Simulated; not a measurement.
**TlBiSe2: how the settings move a single-point run**

How sensitive is a single-point run of TlBiSe2 to its settings? A reference run comes first, then five runs with altered input.

Method: reference: DFT, PBEsol, plane waves, PAW.

**1. The starting structure**

The structure is trigonal, space group R-3m (No. 166). The conventional cell has a = 4.251 Å, b = 4.251 Å, c = 22.555 Å, α = 90.00°, β = 90.00°, γ = 120.00°. Around Tl (site symmetry -3m) lie 6 Se at 3.24 Å. Around Bi (site symmetry -3m) lie 6 Se at 2.96 Å. Se (site symmetry 3m) is surrounded by 3 Bi at 2.96 Å and 3 Tl at 3.24 Å.

As a file:

```xyz
4
Lattice="2.1255 1.2272 7.5185 -2.1255 1.2272 7.5185 0.0000 -2.4544 7.5185" Properties=species:S:1:pos:R:3 pbc="T T T"
Tl    0.0000    0.0000   11.2777
Bi    0.0000    0.0000    0.0000
Se    0.0000    0.0000   16.6862
Se    0.0000    0.0000    5.8692
```

**2. The reference run**

input.yaml

```yaml
crystal:
  lattice:
    - [2.1255323918, 1.2271766986, 7.5184747516]
    - [-2.1255323918, 1.2271766986, 7.5184747516]
    - [0.0, -2.4543533972, 7.5184747516]
  atoms:
    - { symbol: Tl, position: [0.5, 0.5, 0.5] }
    - { symbol: Bi, position: [0.0, 0.0, 0.0] }
    - { symbol: Se, position: [0.7397887375, 0.7397887375, 0.7397887375] }
    - { symbol: Se, position: [0.2602112625, 0.2602112625, 0.2602112625] }
kpoints:
  mp_grid: { grid: [6, 6, 6] }
hamiltonian:
  xc: pbesol
scf:
  occupations: { method: fermi_dirac, width: 0.02 }
  n_extra_bands: 5
output:
  forces: true
  stress: true
  eigenvalues: true
  write_density: true
  write_potential: true
  elf: true
  volumetric_format: npy
```

On the command line:

```console
dft run input.yaml --threads 4 --pin off --max-ram 4608MiB --backend cpu --events-out ev --progress --plain --runs-dir out
```

Excerpt of the output:

```text
[...]
Basis set: ecut = 420 eV, 2299 PW (Γ), FFT grids on a1−a2, a2, −a2+a3, exchange–correlation on 60×108×60 points (8 copies of the dense FFT grid, shifted against one another)
[...]
k-points: 32 of 216
[...]
SCF iter   1: F=—  HF=-34387.784481 eV  |F-HF|=—  |Δ(HF+E_count)|=         —  Δρ=2.97e-3  dr2=1.94e-2  ethr=1.77e-3  ⟨swp⟩=7.6  Hψ=4658  notcnv=0
preconditioner: auto → Kerker (q_TF=auto, 2.439 Å⁻¹)  [metal: Δε(μ)=0.004 eV  Ē_g=10.252 eV  σ=0.020 eV  W_gap=0.05  n_scr=28 (ndim 8)  ℏωp=18.7 eV  f_vac=0.033  D(μ)=0.23/eV (n_scr^D=0)]
SCF iter   2: F=—  HF=-34387.778010 eV  |F-HF|=—  |Δ(HF+E_count)|=   6.47e-3  Δρ=1.44e-3  dr2=4.20e-3  ethr=3.24e-5  ⟨swp⟩=2.9  Hψ=2435  notcnv=0  defer=29
[...]
SCF iter   7: F=—  HF=-34387.776991 eV  |F-HF|=—  |Δ(HF+E_count)|=   6.12e-7  Δρ=1.09e-5  dr2=4.32e-7  ethr=3.72e-9  ⟨swp⟩=2.0  Hψ=2052  notcnv=0  defer=29
SCF iter   8: F=-34387.776991 eV  HF=-34387.776991 eV  |F-HF|=2.20e-8  |Δ(HF+E_count)|=   7.67e-8  Δρ=4.14e-6  dr2=6.29e-8  ethr=1.67e-10  ⟨swp⟩=12.8  Hψ=9302  notcnv=0
[...]
SCF converged after 8 iterations
Free energy (F): -34387.776991 eV
[...]
E sigma→0 (E₀):  -34387.776887 eV
[...]
Fermi energy:    8.515089 eV
[...]
  P = ⅓ Tr σ = -0.8401 GPa (-8.401 kbar)
[...]
```

It took 9.3 s on 4 threads of Intel Xeon at 2.50GHz (Skylake/Cascade Lake), shared host; peak memory 0.54 GiB.

**3. Variant: ecutwfc 300**

input.yaml, as its differences from that of step 2:

```diff
@@ -21,5 +21,3 @@
   eigenvalues: true
-  write_density: true
-  write_potential: true
-  elf: true
-  volumetric_format: npy
+basis:
+  ecutwfc: 300
```

On the command line:

```console
dft run input.yaml --threads 4 --pin off --max-ram 4608MiB --backend cpu --events-out ev --progress --plain --runs-dir out
```

The log of the run (excerpt; [...] marks lines left out):

```text
Warning: basis.ecutwfc = 300 eV is below the records' recommended 420 eV, and the density's cutoff is lower with it unless basis.ecutrho_ratio is high enough to keep the records' density cutoff: compare with a run at a higher cutoff
Warning: RAYON_NUM_THREADS=4 ignored (pool sized by the plan → 4); use --threads N
[...]
scf.n_extra_bands = 5 over 30 filled bands (N_el = 60.0): the run solves 35 bands
[...]
Pseudopotentials: kind: paw
Pseudopotential: Tl, paw, valence charge 13, recommended cutoff 420 eV (normal), Tl.paw
Pseudopotential: Bi, paw, valence charge 15, recommended cutoff 420 eV (normal), Bi.paw
Pseudopotential: Se, paw, valence charge 16, recommended cutoff 420 eV (normal), Se.paw
Functional definition: PBEsol
[...]
Crystal: 4 atoms, lattice volume = 117.667 Å³
Basis set: ecut = 300 eV, 1383 PW (Γ), FFT grids on a1−a3, a2−a3, a3, exchange–correlation on 50×50×90 points (8 copies of the dense FFT grid, shifted against one another)
Bands: 35, of which v1, the nominal top of the filled ones, is band 30 counted from 1 (29 counted from 0)
Symmetry: 12 space group operations
Space group: R-3m (ITA 166), of the structure as read, at distance tolerance 4.9e-5 Å
k-points: 32 of 216
[...]
SCF iter   1: F=—  HF=-34387.600403 eV  |F-HF|=—  |Δ(HF+E_count)|=         —  Δρ=3.82e-3  dr2=2.14e-2  ethr=1.77e-3  ⟨swp⟩=7.2  Hψ=4571  notcnv=0
[...]
SCF iter   8: F=-34387.588165 eV  HF=-34387.588165 eV  |F-HF|=1.87e-8  |Δ(HF+E_count)|=   3.73e-8  Δρ=3.74e-6  dr2=5.65e-8  ethr=1.67e-10  ⟨swp⟩=7.8  Hψ=4263  notcnv=0
[...]
SCF converged after 8 iterations
Free energy (F): -34387.588165 eV
[...]
E sigma→0 (E₀):  -34387.588066 eV
Entropy (-TS):   -0.000200 eV (-0.050 meV/atom)
Fermi energy:    8.515079 eV
[...]
--- Forces (eV/Å), atoms counted from 1 ---
  atom   1  Tl    -0.00000000     0.00000000    -0.00000000
  atom   2  Bi     0.00000000     0.00000000     0.00000000
  atom   3  Se    -0.00000000    -0.00000000     0.03391946
  atom   4  Se    -0.00000000     0.00000000    -0.03391946
[...]
--- Stress (GPa, compression-positive) ---
       -0.689260       0.000000       0.000000
        0.000000      -0.689260      -0.000000
        0.000000      -0.000000      -1.002353
  P = ⅓ Tr σ = -0.7936 GPa (-7.936 kbar)
--- Band table (eV; the first three rows and the last of 32) ---
[...]
```

Wall time 4.8 s (4 threads of Intel Xeon at 2.50GHz (Skylake/Cascade Lake), shared host); peak memory 0.46 GiB.

Changing the cutoff moves the energy by +47.2 meV/atom. The lower cutoff gives the higher energy: the smaller basis describes the state less well. The log warns that the cutoff is under what these potentials recommend, so the shift is basis error.

**4. Changed: occupations.method methfessel_paxton, occupations.width 0.001**

input.yaml, as its differences from that of step 2:

```diff
@@ -15,3 +15,3 @@
 scf:
-  occupations: { method: fermi_dirac, width: 0.02 }
+  occupations: { method: methfessel_paxton, width: 0.001 }
   n_extra_bands: 5
@@ -21,5 +21 @@
   eigenvalues: true
-  write_density: true
-  write_potential: true
-  elf: true
-  volumetric_format: npy
```

On the command line:

```console
dft run input.yaml --threads 4 --pin off --max-ram 4608MiB --backend cpu --events-out ev --progress --plain --runs-dir out
```

The log of the run (excerpt; [...] marks lines left out):

```text
Warning: RAYON_NUM_THREADS=4 ignored (pool sized by the plan → 4); use --threads N
[...]
scf.n_extra_bands = 5 over 30 filled bands (N_el = 60.0): the run solves 35 bands
[...]
Pseudopotentials: kind: paw
Pseudopotential: Tl, paw, valence charge 13, recommended cutoff 420 eV (normal), Tl.paw
Pseudopotential: Bi, paw, valence charge 15, recommended cutoff 420 eV (normal), Bi.paw
Pseudopotential: Se, paw, valence charge 16, recommended cutoff 420 eV (normal), Se.paw
Functional definition: PBEsol
[...]
Crystal: 4 atoms, lattice volume = 117.667 Å³
Basis set: ecut = 420 eV, 2299 PW (Γ), FFT grids on a1−a3, a2−a3, a3, exchange–correlation on 60×60×108 points (8 copies of the dense FFT grid, shifted against one another)
Bands: 35, of which v1, the nominal top of the filled ones, is band 30 counted from 1 (29 counted from 0)
Symmetry: 12 space group operations
[...]
Free energy (F): -34387.776882 eV
[...]
E sigma→0 (E₀):  -34387.776882 eV
Fermi energy:    8.515251 eV
Step filling:    the computed levels leave a gap of 0.0420 eV = 42.0 smearing widths at the electron count; against every level under it full and every level over it empty, smearing changes F+E_penalty+E_count by +4.33e-195 meV and its σ→0 estimate by -9.52e-193 meV
[...]
--- Forces (eV/Å), atoms counted from 1 ---
  atom   1  Tl     0.00000000     0.00000000    -0.00000000
  atom   2  Bi     0.00000000     0.00000000    -0.00000000
  atom   3  Se     0.00000000     0.00000000     0.02762920
  atom   4  Se     0.00000000    -0.00000000    -0.02762920
[...]
--- Stress (GPa, compression-positive) ---
       -0.732754       0.000000       0.000000
        0.000000      -0.732754      -0.000000
        0.000000      -0.000000      -1.031828
  P = ⅓ Tr σ = -0.8324 GPa (-8.324 kbar)
--- Band table (eV; the first three rows and the last of 32) ---
[...]
```

Run time: 7.8 s. Hardware: 4 threads of Intel Xeon at 2.50GHz (Skylake/Cascade Lake), shared host; peak memory 0.53 GiB.

Changing the smearing leaves the energy as it was (0.0 meV/atom).

**5. Changing settings: occupations.method cold, occupations.width 0.001**

input.yaml, as its differences from that of step 2:

```diff
@@ -15,3 +15,3 @@
 scf:
-  occupations: { method: fermi_dirac, width: 0.02 }
+  occupations: { method: cold, width: 0.001 }
   n_extra_bands: 5
@@ -21,5 +21 @@
   eigenvalues: true
-  write_density: true
-  write_potential: true
-  elf: true
-  volumetric_format: npy
```

On the command line:

```console
dft run input.yaml --threads 4 --pin off --max-ram 4608MiB --backend cpu --events-out ev --progress --plain --runs-dir out
```

The log of the run (excerpt; [...] marks lines left out):

```text
Warning: RAYON_NUM_THREADS=4 ignored (pool sized by the plan → 4); use --threads N
[...]
scf.n_extra_bands = 5 over 30 filled bands (N_el = 60.0): the run solves 35 bands
[...]
Pseudopotentials: kind: paw
Pseudopotential: Tl, paw, valence charge 13, recommended cutoff 420 eV (normal), Tl.paw
Pseudopotential: Bi, paw, valence charge 15, recommended cutoff 420 eV (normal), Bi.paw
Pseudopotential: Se, paw, valence charge 16, recommended cutoff 420 eV (normal), Se.paw
Functional definition: PBEsol
[...]
Crystal: 4 atoms, lattice volume = 117.667 Å³
Basis set: ecut = 420 eV, 2299 PW (Γ), FFT grids on a1−a3, a2−a3, a3, exchange–correlation on 60×60×108 points (8 copies of the dense FFT grid, shifted against one another)
Bands: 35, of which v1, the nominal top of the filled ones, is band 30 counted from 1 (29 counted from 0)
Symmetry: 12 space group operations
[...]
Free energy (F): -34387.776882 eV
[...]
E sigma→0 (E₀):  -34387.776882 eV
Fermi energy:    8.515958 eV
Step filling:    the computed levels leave a gap of 0.0420 eV = 42.0 smearing widths at the electron count; against every level under it full and every level over it empty, smearing changes F+E_penalty+E_count by +4.43e-200 meV and its σ→0 estimate by -2.89e-195 meV
[...]
--- Forces (eV/Å), atoms counted from 1 ---
  atom   1  Tl    -0.00000000     0.00000000    -0.00000000
  atom   2  Bi     0.00000000     0.00000000     0.00000000
  atom   3  Se    -0.00000000    -0.00000000     0.02762953
  atom   4  Se     0.00000000    -0.00000000    -0.02762953
[...]
--- Stress (GPa, compression-positive) ---
       -0.732755       0.000000       0.000000
        0.000000      -0.732755      -0.000000
        0.000000      -0.000000      -1.031827
  P = ⅓ Tr σ = -0.8324 GPa (-8.324 kbar)
--- Band table (eV; the first three rows and the last of 32) ---
[...]
```

Wall time 7.6 s (4 threads of Intel Xeon at 2.50GHz (Skylake/Cascade Lake), shared host); peak memory 0.53 GiB.

Changing the smearing leaves the energy as it was (0.0 meV/atom).

**6. Variant: mp_grid.grid [5, 5, 5]**

input.yaml, as its differences from that of step 2:

```diff
@@ -11,3 +11,3 @@
 kpoints:
-  mp_grid: { grid: [6, 6, 6] }
+  mp_grid: { grid: [5, 5, 5] }
 hamiltonian:
@@ -21,5 +21 @@
   eigenvalues: true
-  write_density: true
-  write_potential: true
-  elf: true
-  volumetric_format: npy
```

On the command line:

```console
dft run input.yaml --threads 4 --pin off --max-ram 4608MiB --backend cpu --events-out ev --progress --plain --runs-dir out
```

The log of the run (excerpt; [...] marks lines left out):

```text
Warning: RAYON_NUM_THREADS=4 ignored (pool sized by the plan → 4); use --threads N
[...]
scf.n_extra_bands = 5 over 30 filled bands (N_el = 60.0): the run solves 35 bands
[...]
Pseudopotentials: kind: paw
Pseudopotential: Tl, paw, valence charge 13, recommended cutoff 420 eV (normal), Tl.paw
Pseudopotential: Bi, paw, valence charge 15, recommended cutoff 420 eV (normal), Bi.paw
Pseudopotential: Se, paw, valence charge 16, recommended cutoff 420 eV (normal), Se.paw
Functional definition: PBEsol
[...]
Crystal: 4 atoms, lattice volume = 117.667 Å³
Basis set: ecut = 420 eV, 2299 PW (Γ), FFT grids on a1−a3, a2−a3, a3, exchange–correlation on 60×60×108 points (8 copies of the dense FFT grid, shifted against one another)
Bands: 35, of which v1, the nominal top of the filled ones, is band 30 counted from 1 (29 counted from 0)
Symmetry: 12 space group operations
[...]
k-points: 19 of 125
[...]
SCF iter   1: F=—  HF=-34387.793224 eV  |F-HF|=—  |Δ(HF+E_count)|=         —  Δρ=3.09e-3  dr2=2.12e-2  ethr=1.77e-3  ⟨swp⟩=7.6  Hψ=2759  notcnv=0
[...]
SCF iter   8: F=-34387.785129 eV  HF=-34387.785129 eV  |F-HF|=2.39e-8  |Δ(HF+E_count)|=   7.36e-8  Δρ=4.33e-6  dr2=7.10e-8  ethr=1.67e-10  ⟨swp⟩=8.5  Hψ=2882  notcnv=0
[...]
SCF converged after 8 iterations
Free energy (F): -34387.785129 eV
[...]
E sigma→0 (E₀):  -34387.784955 eV
Entropy (-TS):   -0.000348 eV (-0.087 meV/atom)
Fermi energy:    8.513878 eV
[...]
--- Forces (eV/Å), atoms counted from 1 ---
  atom   1  Tl    -0.00000000    -0.00000000     0.00000000
  atom   2  Bi     0.00000000     0.00000000     0.00000000
  atom   3  Se     0.00000000    -0.00000000     0.04464596
  atom   4  Se    -0.00000000     0.00000000    -0.04464596
[...]
--- Stress (GPa, compression-positive) ---
       -0.783582       0.000000       0.000000
        0.000000      -0.783582      -0.000000
        0.000000      -0.000000      -1.160513
  P = ⅓ Tr σ = -0.9092 GPa (-9.092 kbar)
--- Band table (eV; the first three rows and the last of 19) ---
[...]
```

It took 5.4 s on 4 threads of Intel Xeon at 2.50GHz (Skylake/Cascade Lake), shared host; peak memory 0.51 GiB.

Changing the k-point mesh moves the energy by -2.0 meV/atom. Sampling errors of the energy have no fixed sign.

**7. Variant: symmetry.detect false**

input.yaml, as its differences from that of step 2:

```diff
@@ -10,2 +10,3 @@
     - { symbol: Se, position: [0.2602112625, 0.2602112625, 0.2602112625] }
+  symmetry: { detect: false }
 kpoints:
@@ -21,5 +22 @@
   eigenvalues: true
-  write_density: true
-  write_potential: true
-  elf: true
-  volumetric_format: npy
```

On the command line:

```console
dft run input.yaml --threads 4 --pin off --max-ram 4608MiB --backend cpu --events-out ev --progress --plain --runs-dir out
```

The log of the run (excerpt; [...] marks lines left out):

```text
Warning: RAYON_NUM_THREADS=4 ignored (pool sized by the plan → 4); use --threads N
[...]
scf.n_extra_bands = 5 over 30 filled bands (N_el = 60.0): the run solves 35 bands
[...]
Pseudopotentials: kind: paw
Pseudopotential: Tl, paw, valence charge 13, recommended cutoff 420 eV (normal), Tl.paw
Pseudopotential: Bi, paw, valence charge 15, recommended cutoff 420 eV (normal), Bi.paw
Pseudopotential: Se, paw, valence charge 16, recommended cutoff 420 eV (normal), Se.paw
Functional definition: PBEsol
[...]
Crystal: 4 atoms, lattice volume = 117.667 Å³
Basis set: ecut = 420 eV, 2299 PW (Γ), FFT grids on a1−a3, a2−a3, a3, exchange–correlation on 60×60×108 points (8 copies of the dense FFT grid, shifted against one another)
Bands: 35, of which v1, the nominal top of the filled ones, is band 30 counted from 1 (29 counted from 0)
Symmetry: 1 space group operations
k-points: 112 of 216 (time reversal used)
[...]
SCF iter   1: F=—  HF=-34387.784620 eV  |F-HF|=—  |Δ(HF+E_count)|=         —  Δρ=2.97e-3  dr2=1.95e-2  ethr=1.77e-3  ⟨swp⟩=7.7  Hψ=16226  notcnv=0
[...]
SCF iter   8: F=-34387.776991 eV  HF=-34387.776991 eV  |F-HF|=2.23e-8  |Δ(HF+E_count)|=   7.70e-8  Δρ=4.13e-6  dr2=6.25e-8  ethr=1.67e-10  ⟨swp⟩=8.1  Hψ=17070  notcnv=0
[...]
SCF converged after 8 iterations
Free energy (F): -34387.776991 eV
[...]
E sigma→0 (E₀):  -34387.776887 eV
Entropy (-TS):   -0.000210 eV (-0.052 meV/atom)
Fermi energy:    8.515089 eV
[...]
--- Forces (eV/Å), atoms counted from 1 ---
  atom   1  Tl     0.00000002    -0.00000003    -0.00000309
  atom   2  Bi    -0.00000002    -0.00000000    -0.00000242
  atom   3  Se    -0.00000004    -0.00000004     0.02891039
  atom   4  Se     0.00000003     0.00000009    -0.02890764
[...]
--- Stress (GPa, compression-positive) ---
       -0.736031       0.000000      -0.000000
        0.000000      -0.736031      -0.000000
       -0.000000      -0.000000      -1.048318
  P = ⅓ Tr σ = -0.8401 GPa (-8.401 kbar)
--- Band table (eV; the first three rows and the last of 112) ---
[...]
```

Wall time 26 s (4 threads of Intel Xeon at 2.50GHz (Skylake/Cascade Lake), shared host); peak memory 0.66 GiB.

Energy and cycle count are those of the reference, so the change (use of symmetry) left the result and the number of cycles as they were.

**8. Side by side**

| run | ending | energy change | pressure (GPa) | gap (eV) | force (eV/Å) | cycles | time |
| --- | --- | --- | --- | --- | --- | --- | --- |
| reference | converged | 0 | -0.8 | 0.04 | 0.03 | 8 | 9.3 s |
| 1: ecutwfc 300 | converged | +47.2 meV/atom | -0.8 | 0.05 | 0.03 | 8 | 4.8 s |
| 2: occupations.method methfessel_paxton, occupations.width 0.001 | converged | 0.0 meV/atom (σ→0) | -0.8 | 0.04 | 0.03 | 7 | 7.8 s |
| 3: occupations.method cold, occupations.width 0.001 | converged | 0.0 meV/atom (σ→0) | -0.8 | 0.04 | 0.03 | 7 | 7.6 s |
| 4: mp_grid.grid [5, 5, 5] | converged | -2.0 meV/atom | -0.9 | 0.05 | 0.04 | 8 | 5.4 s |
| 5: symmetry.detect false | converged | 0.0 meV/atom | -0.8 | 0.04 | 0.03 | 8 | 26 s |

Times don't compare one to one where runs were asked for different outputs or read a saved state (see the inputs); cycles may leave out searches for a lower state.

Residual by cycle in the longest SCF loop of each run; runs are numbered as in the table. The quantity is the density residual dr2, in eV.

| cycle | reference | run 1 | run 2 | run 3 | run 4 | run 5 |
| --- | --- | --- | --- | --- | --- | --- |
| 1 | 0.0194 | 0.0214 | 0.0187 | 0.0187 | 0.0212 | 0.0195 |
| 2 | 0.0042 | 0.00363 | 0.00205 | 0.00206 | 0.00451 | 0.00418 |
| 3 | 6.1e-4 | 7.0e-4 | 2.7e-4 | 2.7e-4 | 6.5e-4 | 6.2e-4 |
| 4 | 9.8e-5 | 1.3e-4 | 2.2e-5 | 2.2e-5 | 1.1e-4 | 9.8e-5 |
| 5 | 1.4e-5 | 1.8e-5 | 1.1e-6 | 1.1e-6 | 1.6e-5 | 1.4e-5 |
| 6 | 2.2e-6 | 2.1e-6 | 2.1e-7 | 2.1e-7 | 3.1e-6 | 2.2e-6 |
| 7 | 4.3e-7 | 2.7e-7 | 1.8e-8 | 1.8e-8 | 4.8e-7 | 4.3e-7 |
| 8 | 6.3e-8 | 5.7e-8 | - | - | 7.1e-8 | 6.2e-8 |

Run 1 ran under the cutoff that the potentials recommend, as the log warns, so basis error is mixed into its values. Of the variants the dearest is «symmetry.detect false» (26 s), the cheapest «ecutwfc 300» (4.8 s), on a shared host.
